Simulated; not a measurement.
LiBi, one cell by several methods

```
Li Bi
1.0
     3.28705    0.00000    0.00000
     0.00000    3.28705    0.00000
     0.00000    0.00000    4.27615
Li Bi
1 1
Cartesian
  1.6435 1.6435 2.1381
  0.0000 0.0000 0.0000
```

Atoms are numbered in the order listed.

Conventional cell: a = 3.287 Å, b = 3.287 Å, c = 4.276 Å, α = 90.00°, β = 90.00°, γ = 90.00°. Li (atom 1) is surrounded by 8 Bi at 3.16 Å and 4 Li at 3.29 Å. Bi (atom 2) is surrounded by 8 Li at 3.16 Å and 4 Bi at 3.29 Å.

The cell is the one relaxed in the Materials Project (mp-22902), not relaxed further here; entries there can be hypothetical. The listed cell was then made from it by scaling, straining or moving an atom.

No spin–orbit coupling, which matters for the heavy atoms here.

Methods: DFT, r2SCAN, PAW with the program's default frozen-core files, scalar-relativistic; DFT, r2SCAN, all-electron LAPW, scalar-relativistic.

For PAW: a Γ-centred 10×10×8 k mesh, Fermi–Dirac smearing of 0.03 eV, cutoff 500 eV, no spin polarisation; the PAW files were made with PBE, and the program remakes their frozen cores for this functional. LAPW targets a basis error of 0.5 meV/atom. The runs share mesh, smearing and spin set-up. Plane-wave (PAW) pressures include the program's estimate of the Pulay term.

Stress and pressure are positive in compression.

The change that made this cell: volume scaled by 0.97.

| quantity | PAW | LAPW |
| --- | --- | --- |
| pressure (GPa) | 1.50 | 1.51 |
| stress xx (GPa) | 2.00 | 2.01 |
| stress zz (GPa) | 0.51 | 0.50 |

Timing: of two timed runs behind this (inputs of 2 atoms), the shorter took 10 s of wall time and the longer 30 s, on one thread (processor not recorded). The program was a development build.
